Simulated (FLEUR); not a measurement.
# NbRh (P4/mmm) in FLEUR: convergence with k mesh

Aim: find how far k mesh must go before the results for NbRh settle, at PBE. This setting moves, with any that are tied to it; all else stays.

Everything below comes from runs of FLEUR MaX-R8.1 (later development tree). Logs are shortened: lines on timing, memory, paths and dates and some standing lists are left out, and cuts for length are marked.

## (1) Starting point

It takes space group P4/mmm (No. 123, tetragonal). The conventional cell has a = 2.842 Å, b = 2.842 Å, c = 3.809 Å, α = 90.00°, β = 90.00°, γ = 90.00°. Rh (site symmetry 4/mmm) is surrounded by 8 Nb at 2.77 Å and 4 Rh at 2.84 Å. Around Nb (site symmetry 4/mmm) lie 8 Rh at 2.77 Å and 4 Nb at 2.84 Å.

## (2) With k mesh 2 × 2 × 2

File inp.xml:

```xml
<?xml version="1.0" encoding="UTF-8" standalone="no"?>
<fleurInput fleurInputVersion="0.39">
   <comment>
      NbRh                                                                                                
   </comment>
   <calculationSetup>
      <cutoffs Kmax="4.1" Gmax="12.7" GmaxXC="12.7" numbands="0"/>
      <scfLoop itmax="60" minDistance="0.00001" maxIterBroyd="15" imix="Anderson" alpha="0.05" precondParam="0.0" spinf="2.0" sdNocoIR="T"/>
      <coreElectrons ctail="T" frcor="F" kcrel="0" coretail_lmax="0"/>
      <xcFunctional name="pbe" relativisticCorrections="F"/>
      <magnetism jspins="1"/>
      <soc l_soc="F" theta="0.0" phi="0.0" spav="F"/>
      <expertModes spex="0" secvar="F"/>
      <geometryOptimization l_f="T" forcealpha="1.0" forcemix="BFGS" epsdisp="0.0005" epsforce="0.0002"/>
      <ldaU l_linMix="F" mixParam="0.05" spinf="1.0"/>
   </calculationSetup>
   <cell>
      <bzIntegration valenceElectrons="30.0" mode="hist" fermiSmearingEnergy="0.00183747">
         <kPointListSelection listName="default-1"/>
         <!-- k-points included here -->
         <xi:include xmlns:xi="http://www.w3.org/2001/XInclude" href="kpts.xml"> </xi:include>
      </bzIntegration>
      <!-- symmetry operations included here -->
      <xi:include xmlns:xi="http://www.w3.org/2001/XInclude" href="sym.xml"> </xi:include>
      <bulkLattice scale="1.0">
         <bravaisMatrix>
            <row-1>    5.3706016461132000     0.0000000000000000     0.0000000000000000</row-1>
            <row-2>    0.0000000000000000     5.3706016461132000     0.0000000000000000</row-2>
            <row-3>    0.0000000000000000     0.0000000000000000     7.1979668086014001</row-3>
         </bravaisMatrix>
      </bulkLattice>
[... 17 lines left out ...]
         <lo type="SCLO" l="3" n="4" eDeriv="2"/>
      </species>
      <species name="Niobium (Nb)" element="Nb" atomicNumber="41">
         <mtSphere radius="2.4" gridPoints="801" logIncrement="0.016"/>
         <atomicCutoffs lmax="10" lnonsphr="10"/>
         <electronConfig flipSpins="F">
            <coreConfig>(1s1/2) (2s1/2) (2p1/2) (2p3/2) (3s1/2) (3p1/2) (3p3/2) (3d3/2) (3d5/2)</coreConfig>
            <valenceConfig>(4s1/2) (4p1/2) (4p3/2) (5s1/2) (4d3/2) (4d5/2)</valenceConfig>
            <stateOccupation state="(5s1/2)" spinUp="0.500000" spinDown="0.500000"/>
            <stateOccupation state="(4d3/2)" spinUp="0.800000" spinDown="0.800000"/>
            <stateOccupation state="(4d5/2)" spinUp="1.200000" spinDown="1.200000"/>
         </electronConfig>
         <energyParameters s="5" p="5" d="4" f="4"/>
         <lo type="SCLO" l="0" n="4" eDeriv="0"/>
         <lo type="SCLO" l="1" n="4" eDeriv="0"/>
         <lo type="SCLO" l="1" n="4" eDeriv="1"/>
         <lo type="SCLO" l="2" n="4" eDeriv="2"/>
         <lo type="SCLO" l="3" n="4" eDeriv="2"/>
      </species>
   </atomSpecies>
   <atomGroups>
      <atomGroup species="Rhodium (Rh)">
         <relPos label="                   1">1.000/2.000 1.000/2.000 1.000/2.000</relPos>
         <force calculate="T" relaxXYZ="TTT"/>
      </atomGroup>
      <atomGroup species="Niobium (Nb)">
         <relPos label="                   2">.0000000000 .0000000000 .0000000000</relPos>
         <force calculate="T" relaxXYZ="TTT"/>
      </atomGroup>
   </atomGroups>
   <output dos="F" band="F" slice="F">
      <checks vchk="F" cdinf="F"/>
      <bandDOS minEnergy="-.5*Htr" maxEnergy="0.5*Htr" sigma="0.015" storeEVData="T"/>
      <vacuumDOS vacdos="F" integ="F" star="F" nstars="0" locx1="0.0" locy1="0.0" locx2="0.0" locy2="0.0" nstm="0" tworkf="0.0"/>
      <unfoldingBand unfoldBand="F" supercellX="1" supercellY="1" supercellZ="1"/>
      <plotting iplot="0" polar="F">
         <plot TwoD="T" vec1="  1.0  0.0  0.0" vec2="  0.0  1.0  0.0" vec3="  0.0  0.0  1.0" zero="  0.0  0.0  0.0" file="plot"/>
      </plotting>
      <chargeDensitySlicing numkpt="0" minEigenval="0.0" maxEigenval="0.0" nnne="0" pallst="F"/>
      <specialOutput eonly="F"/>
      <moessbauerParams electricFieldGradient="T" isomerShift="T" coreHyperfine="T" valenceHyperfine="T"/>
      <magneticCircularDichroism mcd="F" energyLo="-10.0" energyUp="0.0"/>
   </output>
  <!-- We include the file relax.xml here to enable relaxations (see documentation) -->
  <xi:include xmlns:xi="http://www.w3.org/2001/XInclude" href="relax.xml"> <xi:fallback/> </xi:include>
</fleurInput>
```

File crystal.txt:

```
NbRh
&input cartesian=F /
2.8420000000  0.0000000000  0.0000000000
0.0000000000  2.8420000000  0.0000000000
0.0000000000  0.0000000000  3.8090000000
1.8897261246
1.0 1.0 1.0

2
45 0.5000000000  0.5000000000  0.5000000000
41 0.0000000000  0.0000000000  0.0000000000

&kpt div1=2 div2=2 div3=2 gamma=T /
```

Potentials or basis: all-electron, FLAPW.

On the command line:

```sh
$ inpgen -f crystal.txt -profile fastHighL
$ # inp.xml edited to the form shown
$ fleur_MPI
```

Output:

```text
Welcome to FLEUR        (www.flapw.de)
      MaX-Release 8.1          (www.max-centre.eu)

 ========== k-point set info ==========
 Selected k-point list: default-1
 k-point list type: mesh
 2 x 2 x 2
 Number of k points: 6

 ------------Calculation Setup---------------------------
 Number of MPI-tasks      :            1
 Number of PE/node        :            1
 Number of OMP-threads    :            1
 Most efficient MPI parallelization for:
           1           2           3           6
 Additional eigenvalue parallelization possible
 Number of basis functions:          322
 Approximate size of matrices (H+S) per k-point:         0.002 GB
 --------------------------------------------------------
 Iteration:     1   Distance:      16.81388391 me/bohr^3
 Iteration:     2   Distance:      13.99601584 me/bohr^3
 Iteration:     3   Distance:       8.02130161 me/bohr^3
 Iteration:     4   Distance:       4.21342185 me/bohr^3
 Iteration:     5   Distance:       2.17004709 me/bohr^3
 Iteration:     6   Distance:       0.86431249 me/bohr^3
 Iteration:     7   Distance:       1.28138400 me/bohr^3
 Iteration:     8   Distance:       0.33228121 me/bohr^3
 Iteration:     9   Distance:       0.32583012 me/bohr^3
 Iteration:    10   Distance:       0.06447290 me/bohr^3
 Iteration:    11   Distance:       0.04206289 me/bohr^3
 Iteration:    12   Distance:       0.00307651 me/bohr^3
 Iteration:    13   Distance:       0.00753755 me/bohr^3
 Iteration:    14   Distance:       0.00071737 me/bohr^3
 Iteration:    15   Distance:       0.00011557 me/bohr^3
 Iteration:    16   Distance:       0.00008061 me/bohr^3
 Iteration:    17   Distance:       0.00003668 me/bohr^3
 Iteration:    18   Distance:       0.00001477 me/bohr^3
 Iteration:    19   Distance:       0.00000279 me/bohr^3

 ********************************************************************
 Run finished successfully
 Stop message:
   Structural relaxation: Done
 ********************************************************************
```

Run time: 19 s. Hardware: 1 thread of Arm Neoverse V2, shared host; peak memory 0.07 GiB.

What came out:

| Quantity | Value |
| --- | --- |
| Free energy | -234175.2893 eV |
| Band gap on the k mesh | none (metal or under the smearing width) |
| Valence electrons inside the program's atomic spheres | Rh 15.70; Nb 10.82 (radii Rh 2.4, Nb 2.4 bohr) |

## (3) With k mesh 4 × 4 × 3

inp.xml is that of step 2.

crystal.txt: that of step 2 with these lines changed.

```diff
@@ -12,2 +12,2 @@
 
-&kpt div1=2 div2=2 div3=2 gamma=T /
+&kpt div1=4 div2=4 div3=3 gamma=T /
```

Potentials or basis: all-electron, FLAPW.

On the command line:

```sh
$ inpgen -f crystal.txt -profile fastHighL
$ # inp.xml edited to the form shown
$ fleur_MPI
```

Run time: 28 s. Hardware: 1 thread of Arm Neoverse V2, shared host; peak memory 0.07 GiB.

Results:

* Free energy: -234175.1115 eV
* Band gap on the k mesh: none (metal or under the smearing width)
* Valence electrons inside the program's atomic spheres: Rh 15.62; Nb 10.72 (radii Rh 2.4, Nb 2.4 bohr)

## (4) With k mesh 5 × 5 × 4

inp.xml is that of step 3.

crystal.txt: that of step 3 with these lines changed.

```diff
@@ -12,2 +12,2 @@
 
-&kpt div1=4 div2=4 div3=3 gamma=T /
+&kpt div1=5 div2=5 div3=4 gamma=T /
```

On the command line:

```sh
$ inpgen -f crystal.txt -profile fastHighL
$ # inp.xml edited to the form shown
$ fleur_MPI
```

Run time: 36 s. Hardware: 1 thread of Arm Neoverse V2, shared host; peak memory 0.07 GiB.

What came out:

| Item | Value |
| --- | --- |
| Free energy | -234175.0847 eV |
| Band gap on the k mesh | none (metal or under the smearing width) |
| Valence electrons inside the program's atomic spheres | Rh 15.63; Nb 10.71 (radii Rh 2.4, Nb 2.4 bohr) |

## (5) With k mesh 6 × 6 × 5

inp.xml is that of step 4.

crystal.txt: that of step 4 with these lines changed.

```diff
@@ -12,2 +12,2 @@
 
-&kpt div1=5 div2=5 div3=4 gamma=T /
+&kpt div1=6 div2=6 div3=5 gamma=T /
```

On the command line:

```sh
$ inpgen -f crystal.txt -profile fastHighL
$ # inp.xml edited to the form shown
$ fleur_MPI
```

Run time: 54 s. Hardware: 1 thread of Arm Neoverse V2, shared host; peak memory 0.07 GiB.

What came out:

- Free energy: -234175.0566 eV
- Band gap on the k mesh: none (metal or under the smearing width)
- Valence electrons inside the program's atomic spheres: Rh 15.63; Nb 10.73 (radii Rh 2.4, Nb 2.4 bohr)

## (6) With k mesh 8 × 8 × 6

inp.xml is that of step 5.

crystal.txt: that of step 5 with these lines changed.

```diff
@@ -12,2 +12,2 @@
 
-&kpt div1=6 div2=6 div3=5 gamma=T /
+&kpt div1=8 div2=8 div3=6 gamma=T /
```

Potentials or basis: all-electron, FLAPW.

On the command line:

```sh
$ inpgen -f crystal.txt -profile fastHighL
$ # inp.xml edited to the form shown
$ fleur_MPI
```

It took 98 s on 1 thread of Arm Neoverse V2, shared host; peak memory 0.07 GiB.

Results:

* Free energy: -234175.0865 eV
* Band gap on the k mesh: none (metal or under the smearing width)
* Valence electrons inside the program's atomic spheres: Rh 15.63; Nb 10.73 (radii Rh 2.4, Nb 2.4 bohr)

## (7) With k mesh 9 × 9 × 7

inp.xml is that of step 6.

crystal.txt: that of step 6 with these lines changed.

```diff
@@ -12,2 +12,2 @@
 
-&kpt div1=8 div2=8 div3=6 gamma=T /
+&kpt div1=9 div2=9 div3=7 gamma=T /
```

On the command line:

```sh
$ inpgen -f crystal.txt -profile fastHighL
$ # inp.xml edited to the form shown
$ fleur_MPI
```

Run time: 98 s. Hardware: 1 thread of Arm Neoverse V2, shared host; peak memory 0.07 GiB.

What came out:

```yaml
Free_energy: -234175.0857 eV
Band_gap_on_the_k_mesh: none (metal or under the smearing width)
Valence_electrons_inside_the_program's_atomic_spheres: Rh 15.63; Nb 10.73 (radii Rh 2.4, Nb 2.4 bohr)
```

## (8) With k mesh 11 × 11 × 9

inp.xml is that of step 7.

crystal.txt: that of step 7 with these lines changed.

```diff
@@ -12,2 +12,2 @@
 
-&kpt div1=9 div2=9 div3=7 gamma=T /
+&kpt div1=11 div2=11 div3=9 gamma=T /
```

On the command line:

```sh
$ inpgen -f crystal.txt -profile fastHighL
$ # inp.xml edited to the form shown
$ fleur_MPI
```

It took 2.7 min on 1 thread of Arm Neoverse V2, shared host; peak memory 0.08 GiB.

What came out:

```
Free energy                                           : -234175.0829 eV
Band gap on the k mesh                                : none (metal or under the smearing width)
Valence electrons inside the program's atomic spheres : Rh 15.63; Nb 10.73 (radii Rh 2.4, Nb 2.4 bohr)
```

## (9) With k mesh 14 × 14 × 10

inp.xml is that of step 8.

crystal.txt: that of step 8 with these lines changed.

```diff
@@ -12,2 +12,2 @@
 
-&kpt div1=11 div2=11 div3=9 gamma=T /
+&kpt div1=14 div2=14 div3=10 gamma=T /
```

Potentials or basis: all-electron, FLAPW.

On the command line:

```sh
$ inpgen -f crystal.txt -profile fastHighL
$ # inp.xml edited to the form shown
$ fleur_MPI
```

Wall time 5.5 min (1 thread of Arm Neoverse V2, shared host); peak memory 0.08 GiB.

Results:

| Item | Value |
| --- | --- |
| Free energy | -234175.0843 eV |
| Band gap on the k mesh | none (metal or under the smearing width) |
| Valence electrons inside the program's atomic spheres | Rh 15.63; Nb 10.73 (radii Rh 2.4, Nb 2.4 bohr) |

## (10) Result

| k mesh | energy less the tightest run, at zero smearing (meV/atom) | SCF cycles | CPU time (s) | peak memory (GiB) |
| --- | --- | --- | --- | --- |
| 2 × 2 × 2 | -99.88 | 20 | 19 | 0.07 |
| 4 × 4 × 3 | -14.49 | 20 | 28 | 0.07 |
| 5 × 5 × 4 | -0.58 | 20 | 36 | 0.07 |
| 6 × 6 × 5 | 15.52 | 20 | 54 | 0.07 |
| 8 × 8 × 6 | -0.71 | 20 | 98 | 0.07 |
| 9 × 9 × 7 | -1.05 | 20 | 98 | 0.07 |
| 11 × 11 × 9 | 1.05 | 20 | 160 | 0.08 |
| 14 × 14 × 10 | 0.00 | 20 | 330 | 0.08 |

Not settled before the last step: the energy (to 1 meV/atom). Meshes of other sizes hit other points, so gaps and Fermi surfaces needn't settle smoothly. The tightest run that finished is the yardstick and may itself not be fully converged.
